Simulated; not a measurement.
Geometry optimisation: input, command and trajectory.

```yaml
crystal:
  lattice:
    - [0.0, 4.3797259407, -4.3797259407]
    - [4.3797259407, 4.3797259407, 0.0]
    - [4.3797259407, 0.0, -4.3797259407]
  atoms:
    - { symbol: Mn, position: [0.375, 0.375, 0.375], spin: 4.0 }
    - { symbol: Si, position: [0.375, 0.875, 0.375] }
    - { symbol: Si, position: [0.875, 0.375, 0.375] }
    - { symbol: Si, position: [0.875, 0.875, 0.375] }
    - { symbol: Si, position: [0.375, 0.375, 0.875] }
    - { symbol: Si, position: [0.375, 0.875, 0.875] }
    - { symbol: Si, position: [0.875, 0.375, 0.875] }
    - { symbol: Si, position: [0.875, 0.875, 0.875] }
    - { symbol: C, position: [0.5, 0.5, 0.0] }
    - { symbol: C, position: [0.5, 0.0, 0.0] }
    - { symbol: C, position: [1.0, 0.5, 0.0] }
    - { symbol: C, position: [1.0, 0.0, 0.0] }
    - { symbol: C, position: [0.5, 0.5, 0.5] }
    - { symbol: C, position: [0.5, 0.0, 0.5] }
    - { symbol: C, position: [1.0, 0.5, 0.5] }
    - { symbol: C, position: [1.0, 0.0, 0.5] }
  host:
    lattice:
      - [0.0, 2.1898629703, 2.1898629703]
      - [2.1898629703, 0.0, 2.1898629703]
      - [2.1898629703, 2.1898629703, 0.0]
    atoms:
      - { symbol: Si, position: [0.25, 0.25, 0.25] }
      - { symbol: C, position: [0.0, 0.0, 0.0] }
basis:
  ecutwfc: 420
  xc_grid: 2
kpoints:
  mp_grid: { grid: [4, 4, 4], shift: [0.0, 0.0, 0.0] }
hamiltonian:
  xc: pbe
scf:
  occupations: { method: gaussian, width: 0.01 }
output:
  forces: true
  stress: false
  eigenvalues: true
  populations: true
  charged_corrections:
    defect_position: [0.375, 0.375, 0.375]
    epsilon: [[10.3878, 0.0, 0.0], [0.0, 10.3878, 0.0], [0.0, 0.0, 10.3878]]
  write_density: true
  write_potential: true
  elf: true
  volumetric_format: npy
magnetization:
  spin_polarized: true
relax:
  adjacent_minimum: "off"
  f_tol: 0.025
  max_steps: 45
```

```bash
dft run input.yaml --threads 4 --pin off --max-ram 8192MiB --backend cpu --events-out ev --progress --plain --runs-dir out
```

Method: DFT PBE, scalar-relativistic, plane waves, PAW.

The cell holds a point defect: Mn on a Si site (d), neutral.

Of 5 frames 5 are shown, positions in Å and forces in eV/Å; the SCF threshold varies from step to step.

```xyz
16
Lattice="0.0000 4.3797 -4.3797 4.3797 4.3797 0.0000 4.3797 0.0000 -4.3797" Properties=species:S:1:pos:R:3:forces:R:3 pbc="T T T" step=1 free_energy_over_end_meV_per_atom=7.53
Mn    3.2848    3.2848   -3.2848    0.0000    0.0000    0.0000
Si    5.4747    5.4747   -3.2848    0.0000    0.0000    0.4259
Si    3.2848    5.4747   -5.4747   -0.4259    0.0000    0.0000
Si    5.4747    7.6645   -5.4747    0.0000    0.4259    0.0000
Si    5.4747    3.2848   -5.4747    0.0000   -0.4259    0.0000
Si    7.6645    5.4747   -5.4747    0.4259    0.0000    0.0000
Si    5.4747    5.4747   -7.6645    0.0000    0.0000   -0.4259
Si    7.6645    7.6645   -7.6645    0.0000    0.0000    0.0000
C     2.1899    4.3797   -2.1899   -0.6527    0.6527    0.6527
C     0.0000    2.1899   -2.1899   -0.0357    0.0357   -0.0357
C     2.1899    6.5696   -4.3797    0.0357    0.0357    0.0357
C     0.0000    4.3797   -4.3797   -0.0357   -0.0357    0.0357
C     4.3797    4.3797   -4.3797    0.6527    0.6527   -0.6527
C     2.1899    2.1899   -4.3797   -0.6527   -0.6527   -0.6527
C     4.3797    6.5696   -6.5696    0.6527   -0.6527    0.6527
C     2.1899    4.3797   -6.5696    0.0357   -0.0357   -0.0357
16
Lattice="0.0000 4.3797 -4.3797 4.3797 4.3797 0.0000 4.3797 0.0000 -4.3797" Properties=species:S:1:pos:R:3:forces:R:3 pbc="T T T" step=2 free_energy_over_end_meV_per_atom=1.47
Mn    3.2848    3.2848   -3.2848    0.0000    0.0000    0.0000
Si    5.4747    5.4747   -3.2729    0.0000    0.0000    0.0055
Si    3.2729    5.4747   -5.4747   -0.0055    0.0000    0.0000
Si    5.4747    7.6764   -5.4747    0.0000    0.0055    0.0000
Si    5.4747    3.2729   -5.4747    0.0000   -0.0055    0.0000
Si    7.6764    5.4747   -5.4747    0.0055    0.0000    0.0000
Si    5.4747    5.4747   -7.6764    0.0000    0.0000   -0.0055
Si    7.6645    7.6645   -7.6645    0.0000    0.0000    0.0000
C     2.1756    4.3940   -2.1756   -0.3012    0.3012    0.3012
C    -0.0022    2.1921   -2.1921    0.0327   -0.0327    0.0327
C     2.1921    6.5718   -4.3775   -0.0327   -0.0327   -0.0327
C    -0.0022    4.3775   -4.3775    0.0327    0.0327   -0.0327
C     4.3940    4.3940   -4.3940    0.3012    0.3012   -0.3012
C     2.1756    2.1756   -4.3940   -0.3012   -0.3012   -0.3012
C     4.3940    6.5553   -6.5553    0.3012   -0.3012    0.3012
C     2.1921    4.3775   -6.5718   -0.0327    0.0327    0.0327
16
Lattice="0.0000 4.3797 -4.3797 4.3797 4.3797 0.0000 4.3797 0.0000 -4.3797" Properties=species:S:1:pos:R:3:forces:R:3 pbc="T T T" step=3 free_energy_over_end_meV_per_atom=0.05
Mn    3.2848    3.2848   -3.2848    0.0000    0.0000    0.0000
Si    5.4747    5.4747   -3.2707    0.0000    0.0000   -0.0729
Si    3.2707    5.4747   -5.4747    0.0729    0.0000    0.0000
Si    5.4747    7.6787   -5.4747    0.0000   -0.0729    0.0000
Si    5.4747    3.2707   -5.4747    0.0000    0.0729    0.0000
Si    7.6787    5.4747   -5.4747   -0.0729    0.0000    0.0000
Si    5.4747    5.4747   -7.6787    0.0000    0.0000    0.0729
Si    7.6645    7.6645   -7.6645    0.0000    0.0000    0.0000
C     2.1642    4.4054   -2.1642   -0.0358    0.0358    0.0358
C    -0.0015    2.1914   -2.1914    0.0140   -0.0140    0.0140
C     2.1914    6.5711   -4.3782   -0.0140   -0.0140   -0.0140
C    -0.0015    4.3782   -4.3782    0.0140    0.0140   -0.0140
C     4.4054    4.4054   -4.4054    0.0358    0.0358   -0.0358
C     2.1642    2.1642   -4.4054   -0.0358   -0.0358   -0.0358
C     4.4054    6.5439   -6.5439    0.0358   -0.0358    0.0358
C     2.1914    4.3782   -6.5711   -0.0140    0.0140    0.0140
16
Lattice="0.0000 4.3797 -4.3797 4.3797 4.3797 0.0000 4.3797 0.0000 -4.3797" Properties=species:S:1:pos:R:3:forces:R:3 pbc="T T T" step=4 free_energy_over_end_meV_per_atom=0.00
Mn    3.2848    3.2848   -3.2848    0.0000    0.0000    0.0000
Si    5.4747    5.4747   -3.2734    0.0000    0.0000    0.0261
Si    3.2734    5.4747   -5.4747   -0.0261    0.0000    0.0000
Si    5.4747    7.6759   -5.4747    0.0000    0.0261    0.0000
Si    5.4747    3.2734   -5.4747    0.0000   -0.0261    0.0000
Si    7.6759    5.4747   -5.4747    0.0261    0.0000    0.0000
Si    5.4747    5.4747   -7.6759    0.0000    0.0000   -0.0261
Si    7.6645    7.6645   -7.6645    0.0000    0.0000    0.0000
C     2.1627    4.4069   -2.1627   -0.0020    0.0020    0.0020
C    -0.0008    2.1906   -2.1906   -0.0079    0.0079   -0.0079
C     2.1906    6.5704   -4.3790    0.0079    0.0079    0.0079
C    -0.0008    4.3790   -4.3790   -0.0079   -0.0079    0.0079
C     4.4069    4.4069   -4.4069    0.0020    0.0020   -0.0020
C     2.1627    2.1627   -4.4069   -0.0020   -0.0020   -0.0020
C     4.4069    6.5424   -6.5424    0.0020   -0.0020    0.0020
C     2.1906    4.3790   -6.5704    0.0079   -0.0079   -0.0079
16
Lattice="0.0000 4.3797 -4.3797 4.3797 4.3797 0.0000 4.3797 0.0000 -4.3797" Properties=species:S:1:pos:R:3:forces:R:3 pbc="T T T" step=5 free_energy_over_end_meV_per_atom=0.00
Mn    3.2848    3.2848   -3.2848    0.0000    0.0000    0.0000
Si    5.4747    5.4747   -3.2727    0.0000    0.0000   -0.0001
Si    3.2727    5.4747   -5.4747    0.0001    0.0000    0.0000
Si    5.4747    7.6766   -5.4747    0.0000   -0.0001    0.0000
Si    5.4747    3.2727   -5.4747    0.0000    0.0001    0.0000
Si    7.6766    5.4747   -5.4747   -0.0001    0.0000    0.0000
Si    5.4747    5.4747   -7.6766    0.0000    0.0000    0.0001
Si    7.6645    7.6645   -7.6645    0.0000    0.0000    0.0000
C     2.1626    4.4070   -2.1626   -0.0002    0.0002    0.0002
C    -0.0010    2.1909   -2.1909   -0.0004    0.0004   -0.0004
C     2.1909    6.5706   -4.3787    0.0004    0.0004    0.0004
C    -0.0010    4.3787   -4.3787   -0.0004   -0.0004    0.0004
C     4.4070    4.4070   -4.4070    0.0002    0.0002   -0.0002
C     2.1626    2.1626   -4.4070   -0.0002   -0.0002   -0.0002
C     4.4070    6.5424   -6.5424    0.0002   -0.0002    0.0002
C     2.1909    4.3787   -6.5706    0.0004   -0.0004   -0.0004
```

The run took 20 s on 4 threads of Arm Neoverse V2 (shared host), peak memory 0.61 GiB.

Only parallel moments were tried here.